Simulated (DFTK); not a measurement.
Here is a DFTK 0.8.2 calculation.

The input run.jl:

```julia
using DFTK
using PseudoPotentialData
using Unitful, UnitfulAtomic
using LinearAlgebra, Printf
include("save.jl")
disable_threading()

# lattice vectors are the columns
lattice = austrip(1u"Å") * [         3.834            0.0            0.0;
                      0.0          3.834            0.0;
                      0.0            0.0          3.834]
symbols   = [:Tl, :Cl]
positions = [[0.0, 0.0, 0.0],
             [0.5, 0.5, 0.5]]
pseudopotentials = PseudoFamily("dojo.nc.sr.pbe.v0_4_1.standard.upf")
elements = Dict(s => ElementPsp(s, pseudopotentials) for s in unique(symbols))
atoms    = [elements[s] for s in symbols]

build_model(lattice, positions; symmetries=true) =
    model_DFT(lattice, atoms, positions;
              functionals=PBE(),
              temperature=austrip(0.05u"eV"),
              smearing=Smearing.FermiDirac(),
              symmetries)
Ecut  = 37.0  # hartree
kgrid = [7, 7, 7]
tol   = 1e-6
to_GPa = ustrip(uconvert(u"GPa", 1u"hartree/bohr^3"))

results["points"] = []
for scale in [0.94, 0.96, 0.98, 1.0, 1.02, 1.04, 1.06]
    println("\n=== scale = ", scale)
    model = build_model(cbrt(scale) * lattice, positions)
    basis = PlaneWaveBasis(model; Ecut, kgrid)
    t0 = time()
    scfres = self_consistent_field(basis;
                                   tol,
                                   nbandsalg=AdaptiveBands(model; n_bands_converge=15))
    seconds = time() - t0
    @printf "SCF: %d iterations, %.1f s\n" scfres.n_iter seconds
    forces = compute_forces_cart(scfres)
    stress = compute_stresses_cart(scfres)
    @printf "V = %.5f Å^3  F = %.8f Ha  max force = %.5f eV/Å  p = %.4f GPa\n" ustrip(auconvert(u"Å^3", model.unit_cell_volume)) scfres.energies.total ustrip(auconvert(u"eV/Å", maximum(norm, forces))) (-tr(stress) / 3 * to_GPa)
    push!(results["points"], save_scf!(scfres; forces, stress, d=Dict{String,Any}("seconds" => seconds, "n_matvec" => get(scfres, :n_matvec, 0))))
end

# third-order Birch-Murnaghan fit in x = V^(-2/3)
V = [0.94, 0.96, 0.98, 1.0, 1.02, 1.04, 1.06] * abs(det(lattice))
E = [p["total"] for p in results["points"]]
x = V .^ (-2 / 3)
c = [x .^ 0 x x .^ 2 x .^ 3] \ E
Δ = c[3]^2 - 3c[2] * c[4]
if Δ > 0
    x0 = (-c[3] + sqrt(Δ)) / 3c[4]
    B0 = 4 / 9 * x0^(7 / 2) * (2c[3] + 6c[4] * x0)
    @printf "V0 = %.4f Å^3  B0 = %.2f GPa\n" ustrip(auconvert(u"Å^3", x0^(-3 / 2))) B0 * to_GPa
end
```

Potentials or basis: dojo.nc.sr.pbe.v0_4_1.standard.upf (PBE).

The run is started by

```console
$ julia --threads=1 run.jl  # save.jl only writes the numbers to a file and isn't shown; printed stress counts tension as positive; times include loading and compiling
```

Estimate the pressure derivative of the bulk modulus.

5.1.

Predict the bulk modulus.

22 GPa.

Predict the equilibrium volume.

29.61 Å³/atom.

Energy against volume, from the lowest point:
```tsv
volume (Å³/atom)	energy (meV/atom)
26.488	28.44
27.052	18.24
27.615	10.57
28.179	5.15
28.743	1.72
29.306	0.07
29.870	0.00
```

Spin-orbit coupling is left out, which matters for the levels of Tl. Zero-point motion and thermal expansion aren't in these numbers.

Time and hardware: the PBE equation of state behind this (2 atoms in its input) took 8.4 min of wall time on one thread of Intel Xeon 6975P-C (Granite Rapids). The host was shared with other jobs.
